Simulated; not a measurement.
A sublattice moved along a line in MgPd

All numbers below come from an electronic-structure code, DFT PBEsol, scalar-relativistic, plane waves, PAW. The runs took a 420 eV cutoff, a Γ-centred 16×16×16 mesh and Gaussian smearing (0.15 eV). No spin polarisation. Energies are free energies at this smearing, counted from the undisturbed cell; pressure is positive in compression.

The undisturbed cell (as given, not relaxed at this level; it stands at -1.7 GPa, and it needn't be the usual structure):

```
Mg Pd
1.0
     3.16000    0.00000    0.00000
     0.00000    3.16000    0.00000
     0.00000    0.00000    3.16000
Mg Pd
1 1
Direct
  0.00000 0.00000 0.00000
  0.50000 0.50000 0.50000
```

Every Mg atom is moved by x along the Cartesian unit vector (-0.577, -0.577, -0.577); the cell and all other atoms stay fixed. The cell is metallic on the mesh throughout.

```tsv
x (Å)	ΔE (meV/cell)	force along x on the moved atoms (eV/Å)	pressure (GPa)
-0.1000	21.2	0.43	-1.3
-0.0500	5.3	0.21	-1.6
0.0000	0.0	0.00	-1.7
0.0125	0.3	-0.05	-1.7
0.0250	1.3	-0.11	-1.7
0.0375	?	-0.16	?
0.0625	8.2	?	?
0.0750	11.9	-0.32	-1.5
0.0875	16.2	-0.37	-1.4
```

By symmetry 0.1000 repeats -0.1000, -0.0750 repeats 0.0750, 0.0500 repeats -0.0500, -0.0250 repeats 0.0250 in energy, with the opposite slope along the path.

(1) Give the withheld values.

Results:

(1) ΔE (meV/cell) at x (Å) = 0.0375: 3.0; pressure (GPa) at x (Å) = 0.0375: -1.6; force along x on the moved atoms (eV/Å) at x (Å) = 0.0625: -0.26; pressure (GPa) at x (Å) = 0.0625: -1.6.

Time and hardware: 9 of the runs behind this (PBEsol single point; inputs of 2 atoms) took 6.7 to 15 s of wall time each (median 15 s), on one thread of Arm Neoverse V1 or Arm Neoverse V2. Launch command: `dft run input.yaml --threads 1 --pin off --max-ram 2560MiB --backend cpu --events-out ev --progress --plain --runs-dir out`. The hosts were shared, and the program was a development build.
